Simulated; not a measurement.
**BaTiO$_{3}$: ideal shear of a crystal plane**

Computed with DFT PBE, scalar-relativistic, plane waves, PAW. Settings: plane waves to 420 eV, k-mesh 7×7×3 (Γ-centred), Gaussian smearing 0.05 eV. No spin polarisation. Energies are free energies at this smearing, counted from the undisturbed cell; pressure is positive in compression.

Reference structure (relaxed at this level; it needn't be the usual structure):

```
Ba Ti O
1.0
     0.00000   -4.01923    0.00000
     0.00000    0.00000   -4.01928
    12.05770    0.00000    0.00000
Ba Ti O
3 3 9
Direct
  0.00000 0.00000 0.91665
  0.00000 0.00000 0.24998
  0.00000 0.00000 0.58332
  0.50000 0.50000 0.08332
  0.50000 0.50000 0.41665
  0.50000 0.50000 0.74998
  0.50000 0.00000 0.08332
  0.50000 0.00000 0.41665
  0.50000 0.00000 0.74998
  0.00000 0.50000 0.08332
  0.00000 0.50000 0.41665
  0.00000 0.50000 0.74998
  0.50000 0.50000 0.24998
  0.50000 0.50000 0.58332
  0.50000 0.50000 0.91665
```

The cut lies on the cell's a–b face, a (1 0 0) plane (indices in the standard cell, whose axes needn't be the Cartesian ones shown) of area 16.15 Å², between layers 2.01 Å apart. Vector c is tilted by f times 1·a − 1·b (length 5.684 Å) with the atoms' Cartesian places fixed: one unrelaxed fault a cell. The traction is dγ/du, the slope of γ against the slip u in Å. Some rows repeat others by symmetry and weren't run.

| f | γ (mJ/m²) | traction (GPa) |
| --- | --- | --- |
| 0.0000 | 0 | 0.0 |
| 0.0833 | 591 | 24.5 |
| 0.1667 | 2187 | 40.1 |
| 0.2500 | 4137 | 41.1 |
| 0.3333 | 6129 | 43.7 |
| 0.4167 | 8115 | 35.6 |
| 0.5000 | 9037 | 0.0 |
| 0.6667 | 6129 | -43.7 |
| 0.8333 | 2187 | -40.1 |

Q: Read off the first barrier and the stress needed to climb it, and compare with Frenkel's sinusoid.

A: The first sampled maximum lies at f = 0.500, a slip of 2.84 Å, with γ ≈ 9037 mJ/m², which stands in for the unstable fault energy γ_us, and the steepest sampled slope before it is 43.7 GPa. A sinusoid γ = γ_us sin²(πu/λ) with its maximum there has λ = 5.68 Å and a largest slope πγ_us/λ = 49.9 GPa (1 mJ/m² per Å = 0.01 GPa). The stand-in is too high: a rotation axis of order three or more passes through this point, so the curvature is the same in every direction of the plane and the point is a peak of the γ-surface, which slip goes round.

Q: Is there a metastable fault on this line?

A: Apart from points where γ returns to about zero, no local minimum shows among the samples, so at this sampling the line offers no fault for a dislocation to split on; a fault can still lie off the line.

The cut is rigid; relaxing the faces lowers these energies and usually the stresses.

Cost: 7 runs of about 14 core-minutes in all, on Arm Neoverse V2 (shared hosts).